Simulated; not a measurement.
The elements of this relaxed trial crystal are hidden behind letters.

```
lattice vectors (Å)
  -2.6032    2.6032    2.6372
   2.6032   -2.6032    2.6372
   2.6032    2.6032   -2.6372
fractional positions
X 0.7500 0.2500 0.5000
X 0.2500 0.7500 0.5000
X 0.5000 0.5000 0.0000
Z 0.1698 0.1698 0.3396
Z 0.8302 0.8302 0.6604
Z 0.1698 0.8302 0.0000
Z 0.8302 0.1698 0.0000
```

All numbers below come from an electronic-structure code, DFT PBE, scalar-relativistic, plane waves, PAW. Cutoff 420 eV, Γ-centred 10×10×10 mesh (7-atom cell), Gaussian smearing of 0.10 eV, no spin polarisation.

```
Space group                                 : I4/mmm (No. 139)
Conventional cell                           : a = 5.206 Å, c = 5.274 Å
Volume per atom                             : 10.21 Å³
Density                                     : 4.34 g/cm³
Energy over the elements                    : −0.47 eV/atom
Gap on the 10×10×10 mesh of the 7-atom cell : 0 eV (a metal)
```

Energies are uncorrected and count from the elements' standard states at the same level.

Problem. X is a d-block element of period 4 and Z is a p-block element of period 2. Which elements are they?

Solution. X = Ti, Z = B, so the formula is Ti3B4. Density times volume gives a mean mass of 4.34 × 10.21/1.6605 = 26.7 u per atom, and this set has 26.7 u. Among the elements that the hints allow, noble gases aside, only these give it. Ti on a site of symmetry -4m2 is surrounded by 8 B at 2.34 Å, 2 Ti at 2.64 Å and 4 Ti at 2.92 Å; Ti on a site of symmetry 4/mmm is surrounded by 4 B at 2.43 Å, 8 Ti at 2.92 Å and 8 B at 2.92 Å; B has 2 B at 1.77 Å and 5 Ti at 2.34–2.43 Å.

A structure relaxed within its symmetry needn't be a true minimum. Another cell of Ti3B4 relaxed alike, in Immm (a Materials Project cell), lies 0.47 eV/atom lower, so this cell isn't the stable form at this level.

Wall-clock times with 7 atoms in the input, where recorded: PBE single point (2 runs), 7.7 to 38 s each; PBE cell relaxation (3 runs), 63 s to 13 min each. They ran on one thread of Intel Xeon at 2.5 GHz (Skylake/Cascade Lake). Launch command: `dft run input.yaml --threads 1 --pin off --max-ram 2560MiB --backend cpu --events-out ev --progress --plain --runs-dir out`. This isn't a like-for-like benchmark. The hosts were shared, so the times are rough. The program was a development build.
